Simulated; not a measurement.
# Rb₃Sb, space group Fm-3m: a projected density of states

With the program's Python interface.

Typed at the interpreter:
```pycon
>>> import warnings
>>> import dft as az
>>> import numpy as np
>>> FUNCTIONAL = "pbesol"
>>> KGRID = (4, 4, 4)
>>> FILLING = "Fixed"
>>> N_EMPTY = 14
>>> warnings.simplefilter("ignore", az.DeckWarning)
>>> crystal = (
...     az.Lattice.of([0.0, 4.431586, 4.431586], [4.431586, 0.0, 4.431586], [4.431586, 4.431586, 0.0])
...     .atom("Rb", [0.0, 0.0, 0.0])
...     .atom("Rb", [0.75, 0.75, 0.75])
...     .atom("Rb", [0.25, 0.25, 0.25])
...     .atom("Sb", [0.5, 0.5, 0.5])
... )
>>> [site.symbol for site in crystal.resolved().sites]
['Rb', 'Rb', 'Rb', 'Sb']
>>> setup = (
...     crystal.calculation()
...     .functional(FUNCTIONAL)
...     .kpoints(*KGRID)  # sampling of the Brillouin zone
...     .occupations(FILLING)
...     .scf(extra_bands=N_EMPTY)
...     .density_of_states(projected=True, energy_step=0.05)
... )
>>> res = setup.run(threads=1, backend="cpu")

>>> summary = res.report
>>> summary["n_iterations"], summary["closed_by"]
(6, 'deck_thresholds')
>>> dos = res.density_of_states()
>>> energy = np.asarray(dos.energies_ev) - dos.fermi_ev
>>> curves = {}
>>> for site in res.projected_density_of_states().sites:
...     for shell in site.shells:
...         weight = sum(np.sum(curve.g_bin_mean_per_ev, axis=0) for curve in shell.curves)
...         name = f"{site.species} {shell.label}"
...         curves[name] = curves.get(name, 0) + weight
...
>>> print("E-EF   " + " ".join(f"{name:>8s}" for name in curves))
E-EF      Rb 4S    Rb 5S    Rb 4P    Sb 5S    Sb 5P    Sb 4D
>>> for e in np.arange(-6, 4 + 0.1, 0.5):
...     print(f"{e:5.1f}  " + " ".join(f"{np.interp(e, energy, g):8.3f}" for g in curves.values()))
...
 -6.0     0.000    0.000    0.000    0.000    0.000    0.000
 -5.5     0.000    0.000    0.000    0.000    0.000    0.000
 -5.0     0.000    0.000    0.000    0.000    0.000    0.000
 -4.5     0.000    0.000    0.000    0.000    0.000    0.000
 -4.0     0.000    0.000    0.000    0.000    0.000    0.000
 -3.5     0.000    0.000    0.000    0.000    0.000    0.000
 -3.0     0.000    0.000    0.000    0.000    0.000    0.000
 -2.5     0.000    0.000    0.000    0.000    0.000    0.000
 -2.0     0.000    0.000    0.000    0.000    0.000    0.000
 -1.5     0.000    0.000    0.000    0.000    0.000    0.000
 -1.0     0.072    1.547    0.073    0.069    2.214    0.000
 -0.5     0.003    0.317    0.026    0.003    0.940    0.000
  0.0     0.000    0.001    0.004    0.000    0.208    0.000
  0.5     0.000    0.001    0.000    0.000    0.000    0.000
  1.0     0.002    0.031    0.000    0.011    0.006    0.000
  1.5     0.005    0.130    0.003    0.028    0.041    0.000
  2.0     0.061    3.270    0.067    0.135    0.650    0.000
  2.5     0.026    1.427    0.015    0.036    0.312    0.000
  3.0     0.026    0.820    0.009    0.027    0.218    0.000
  3.5     0.004    0.360    0.009    0.039    0.132    0.000
  4.0     0.005    0.204    0.005    0.008    0.055    0.000
```

What to keep in mind:
- Semilocal gaps usually lie well under measured ones.
- With fixed filling the reported Fermi level is the top filled level among the k-points of the SCF.
- The empty d shell of the heavier alkali and alkaline-earth atoms, which makes much of a conduction band, may have no channel.
- The crystal has a gap of about 0.43 eV on the mesh; bins of finite width blur the band edges.
- This cell is a computed structure, which may not be the phase found in nature.
- Curves are summed over the cell's atoms. Only shells that the potentials hold have channels, so projections don't add up to the total, least of all where a shell is missing (p of most metals); heights and places of peaks move with the mesh.
- The computed bands are complete only to about 7.3 eV above the Fermi level; beyond that the density of states is undercounted.
- Hardware and time: 2.5 s on 1 thread of Arm Neoverse V2, with other jobs on the host, peak memory 0.44 GiB.

(Lines on the test bed's own set-up are left out of the output.)
